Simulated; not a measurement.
# Ir (P-1): convergence with xc grid

Aim: find how far xc grid must go before the results for Ir settle, at PBE. This setting moves, with any that are tied to it; all else stays.

Program: an electronic-structure code. These are calculated values, not measurements. Logs are shortened: lines on timing, memory, paths and dates and some standing lists are left out, and cuts for length are marked.

### 1 Starting point

The typed cell holds 1 atom: a = 2.542 Å, b = 2.611 Å, c = 2.995 Å, α = 58.28°, β = 61.38°, γ = 59.90°.

This isn't the form of Ir at room conditions, which is fcc.

### 2 With xc grid 1

Contents of input.yaml:

```yaml
crystal:
  lattice:
    - [0.06446927, 1.83735574, 1.75604886]
    - [1.94181314, 0.07743499, 1.74308315]
    - [2.17282487, 2.05540176, -0.15357675]
  atoms:
    - { symbol: Ir, position: [0.0, 0.0, 0.0] }
hamiltonian:
  xc: pbe
  pseudopotentials: { kind: paw, level: accurate }
kpoints:
  mp_grid: { grid: [9, 9, 8] }
scf:
  occupations: { method: fermi_dirac, width: 0.1 }
output:
  forces: true
  stress: true
  eigenvalues: true
basis:
  xc_grid: 1
```

Potentials or basis: built-in PAW earlier set.

On the command line:

```console
dft run input.yaml --threads 2 --pin off --max-ram 5632MiB --backend cpu --events-out ev --progress --plain --runs-dir out
```

Run time: 8.4 s. Hardware: 2 threads of Arm Neoverse V1, shared host; peak memory 0.41 GiB.

What came out:

```yaml
Free_energy: -21524.6129 eV
Pressure: 29.0 GPa
Band_gap_on_the_k_mesh: none (metal or under the smearing width)
```

### 3 With xc grid 2

input.yaml: that of step 2 with these lines changed.

```diff
@@ -19,2 +19,2 @@
 basis:
-  xc_grid: 1
+  xc_grid: 2
```

Potentials or basis: built-in PAW earlier set.

On the command line:

```console
dft run input.yaml --threads 2 --pin off --max-ram 5632MiB --backend cpu --events-out ev --progress --plain --runs-dir out
```

It took 8.2 s on 2 threads of Arm Neoverse V1, shared host; peak memory 0.41 GiB.

What came out:

| Quantity | Value |
| --- | --- |
| Free energy | -21524.6129 eV |
| Pressure | 29.0 GPa |
| Band gap on the k mesh | none (metal or under the smearing width) |

### 4 With xc grid 3

input.yaml: that of step 3 with these lines changed.

```diff
@@ -19,2 +19,2 @@
 basis:
-  xc_grid: 2
+  xc_grid: 3
```

On the command line:

```console
dft run input.yaml --threads 2 --pin off --max-ram 5632MiB --backend cpu --events-out ev --progress --plain --runs-dir out
```

Wall time 8.1 s (2 threads of Arm Neoverse V1, shared host); peak memory 0.43 GiB.

The run converged. Its results:

```yaml
Free_energy: -21524.6129 eV
Pressure: 29.0 GPa
Band_gap_on_the_k_mesh: none (metal or under the smearing width)
```

### 5 With xc grid 4

input.yaml: that of step 4 with these lines changed.

```diff
@@ -19,2 +19,2 @@
 basis:
-  xc_grid: 3
+  xc_grid: 4
```

On the command line:

```console
dft run input.yaml --threads 2 --pin off --max-ram 5632MiB --backend cpu --events-out ev --progress --plain --runs-dir out
```

It took 8.2 s on 2 threads of Arm Neoverse V1, shared host; peak memory 0.45 GiB.

The run converged. Its results:

```yaml
Free_energy: -21524.6129 eV
Pressure: 29.0 GPa
Band_gap_on_the_k_mesh: none (metal or under the smearing width)
```

### 6 With xc grid 5

input.yaml: that of step 5 with these lines changed.

```diff
@@ -19,2 +19,2 @@
 basis:
-  xc_grid: 4
+  xc_grid: 5
```

Potentials or basis: built-in PAW earlier set.

On the command line:

```console
dft run input.yaml --threads 2 --pin off --max-ram 5632MiB --backend cpu --events-out ev --progress --plain --runs-dir out
```

What it wrote:

```text
Warning: RAYON_NUM_THREADS=2 ignored (pool sized by the plan → 2); use --threads N
Engine: dft, aarch64-unknown-linux-gnu
Pseudopotentials: kind: paw, level: accurate
Pseudopotential: Ir, paw, valence charge 31, recommended cutoff 740 eV (high), Ir.paw
Functional definition: PBE
  parameter kappa = 0.804
  parameter beta = 0.06672455060314922
  exchange = pbe_x(kappa = kappa, mu = beta*pi^2/3)
  correlation = pbe_c(beta = beta)
Crystal: 1 atoms, lattice volume = 13.988 Å³
Basis set: ecut = 740 eV, 635 PW (Γ), exchange–correlation on 120×120×135 points (125 copies of the dense FFT grid, shifted against one another)
Bands: 20, of which v1, the nominal top of the filled ones, is band 16 counted from 1 (15 counted from 0)
Symmetry: 2 space group operations
Space group: P-1 (ITA 2), of the structure as read, at distance tolerance 2.4e-5 Å
k-points: 325 of 648
Non-local potential: Ir, projectors of the file, l = 0: 3, l = 1: 2, l = 2: 2, l = 3: 3
PAW form: soft (Blöchl's): semilocal exchange-correlation on the pseudo side does not see the compensation charge
PAW one-centre angular grid: Ir, 590 points (default); XC on 96 Gauss nodes
Initial density: superposition of atomic densities (chi_scale 0.1, normalization cell)
Initial wavefunctions: pseudopotential atomic-orbital guess
Functional: x = pbe(κ = 0.804, μ = 0.2195149727645171), c = pbe(β = 0.06672455060314922)
SCF iter   1: F=—  HF=-21524.669070 eV  |F-HF|=—  |Δ(HF+E_count)|=         —  Δρ=4.96e-2  dr2=1.97e-1  ethr=3.10e-3  ⟨swp⟩=5.2  Hψ=37505  notcnv=0
preconditioner: auto → none  [metal: Δε(μ)=0.004 eV  Ē_g=14.372 eV  σ=0.100 eV  W_gap=0.01  n_scr=8 (ndim 8)  ℏωp=29.8 eV  f_vac=0.000  D(μ)=1.20/eV (n_scr^D=14)  sad-step TF]
SCF iter   2: F=—  HF=-21524.627160 eV  |F-HF|=—  |Δ(HF+E_count)|=   4.19e-2  Δρ=2.69e-2  dr2=5.36e-2  ethr=6.36e-4  ⟨swp⟩=3.0  Hψ=14629  notcnv=0
SCF iter   3: F=—  HF=-21524.615727 eV  |F-HF|=—  |Δ(HF+E_count)|=   1.14e-2  Δρ=5.24e-3  dr2=1.73e-3  ethr=1.73e-4  ⟨swp⟩=2.9  Hψ=13487  notcnv=0  defer=1
SCF iter   4: F=—  HF=-21524.612728 eV  |F-HF|=—  |Δ(HF+E_count)|=   3.00e-3  Δρ=1.45e-3  dr2=7.75e-5  ethr=5.60e-6  ⟨swp⟩=2.6  Hψ=12984  notcnv=0
SCF iter   5: F=—  HF=-21524.613095 eV  |F-HF|=—  |Δ(HF+E_count)|=   3.67e-4  Δρ=8.60e-4  dr2=4.36e-5  ethr=2.50e-7  ⟨swp⟩=3.0  Hψ=15490  notcnv=0
SCF iter   6: F=—  HF=-21524.612965 eV  |F-HF|=—  |Δ(HF+E_count)|=   1.31e-4  Δρ=2.65e-4  dr2=3.62e-6  ethr=1.41e-7  ⟨swp⟩=2.1  Hψ=11589  notcnv=0
SCF iter   7: F=—  HF=-21524.612944 eV  |F-HF|=—  |Δ(HF+E_count)|=   2.04e-5  Δρ=5.91e-5  dr2=1.23e-7  ethr=1.17e-8  ⟨swp⟩=3.1  Hψ=14969  notcnv=0
SCF iter   8: F=-21524.612943 eV  HF=-21524.612943 eV  |F-HF|=2.76e-8  |Δ(HF+E_count)|=   1.36e-6  Δρ=9.20e-6  dr2=5.88e-9  ethr=3.23e-10  ⟨swp⟩=9.5  Hψ=50736  notcnv=0
SCF 1 converged in 8 iterations: F = -21524.612943 eV  dr2 = 5.88e-9
  Residual-converged pass: ⟨swp⟩=1.0  Hψ=7851  notcnv=0  max |occ|·‖R‖ = 4.7e-6 eV (tolerance 6.7e-6 eV)  dr2=5.88e-9  dr2_onsite=3.61e-8  max |Δocc| = 1.0e-10
SCF converged after 8 iterations
Free energy (F): -21524.612943 eV
Harris-Foulkes:  -21524.612943 eV  (|F-HF|=2.76e-8)
Internal energy: -21524.572105 eV  (E = F + TS)
E sigma→0 (E₀):  -21524.592524 eV
Entropy (-TS):   -0.040838 eV (-40.838 meV/atom)
Fermi energy:    30.848466 eV
--- Per-component energies (eV) ---
  E_band       = -361.790921
  E_kinetic    = 871.813628
  E_local      = -11311.220546  (includes V_loc(G=0)·N_el)
  E_nonlocal   = 1650.329427
  E_hartree    = 3740.027785
  E_xc         = -333.005785
  E_vxc        = -384.413917  (∫ρ·V_xc dr)
  E_paw        = -7880.602107  (= ΣΔE_a)
  E_vpaw       = 1331.646711  (= ΣTr[D̂ρ^β])
  E_aug_tail   = 0.000007  (compensation charges beyond the density's cutoff)
  E_ewald      = -8261.914515
  E_smearing   = -0.040838  (= −TS)
  E_closure    = -0.000000  (closes the sum)
  Σ components = -21524.612943   (vs F -21524.612943, Δ=0.00e0)
--- Forces (eV/Å), atoms counted from 1 ---
  atom   1  Ir     0.00000000     0.00000000     0.00000000
  max |Σ_I F_I| component: 0.00e0 eV/Å
--- Stress (GPa, compression-positive) ---
       17.990151     -24.773260      20.180070
      -24.773258      37.210327      23.146921
       20.180072      23.146922      31.853591
  P = ⅓ Tr σ = 29.0180 GPa (290.180 kbar)
--- Band table (eV; the first three rows and the last of 325) ---
  k-point 0: bands = ["-61.9549", "-26.2407", "-26.2196", "-26.1465", "-26.1378", "-26.1158", "-26.0989", "-26.0853", "-18.4001", "-18.3198", "-18.2654", "19.7346", "25.4209", "27.1346", "27.6835", "29.6538", "30.9162", "44.1681", "47.2374", "51.9441"]
  k-point 1: bands = ["-61.9498", "-26.2406", "-26.2196", "-26.1462", "-26.1384", "-26.1158", "-26.0991", "-26.0854", "-18.4803", "-18.3326", "-18.2670", "20.2370", "25.4612", "27.0705", "27.7024", "29.8895", "30.8528", "44.2222", "46.6241", "52.2473"]
  k-point 2: bands = ["-61.9377", "-26.2405", "-26.2196", "-26.1454", "-26.1399", "-26.1156", "-26.0994", "-26.0855", "-18.6764", "-18.3584", "-18.2703", "21.3591", "25.8826", "26.9318", "27.6734", "30.6085", "30.8623", "42.0968", "46.3832", "54.0592"]
  k-point 324: bands = ["-61.8429", "-26.2376", "-26.2287", "-26.1426", "-26.1408", "-26.1184", "-26.0965", "-26.0881", "-19.3874", "-18.6444", "-18.4034", "23.2631", "25.4834", "28.2287", "29.2246", "31.2855", "34.7664", "39.5085", "44.5509", "47.1321"]
```

Wall time 9.4 s (2 threads of Arm Neoverse V1, shared host); peak memory 0.49 GiB.

Results:

* Free energy: -21524.6129 eV
* Pressure: 29.0 GPa
* Band gap on the k mesh: none (metal or under the smearing width)

### 7 Result

| xc grid | energy less the tightest run, at zero smearing (meV/atom) | SCF cycles | CPU time (s) | peak memory (GiB) |
| --- | --- | --- | --- | --- |
| 1 | 0.00 | 8 | 16 | 0.41 |
| 2 | 0.00 | 8 | 16 | 0.41 |
| 3 | 0.00 | 8 | 16 | 0.43 |
| 4 | 0.00 | 8 | 16 | 0.45 |
| 5 | 0.00 | 8 | 19 | 0.49 |

Against the tightest run, the energy stays within 1 meV/atom from 1 on. The tightest run that finished is the yardstick and may itself not be fully converged.

Caveats: the pressure on the cell as given is tens of GPa.
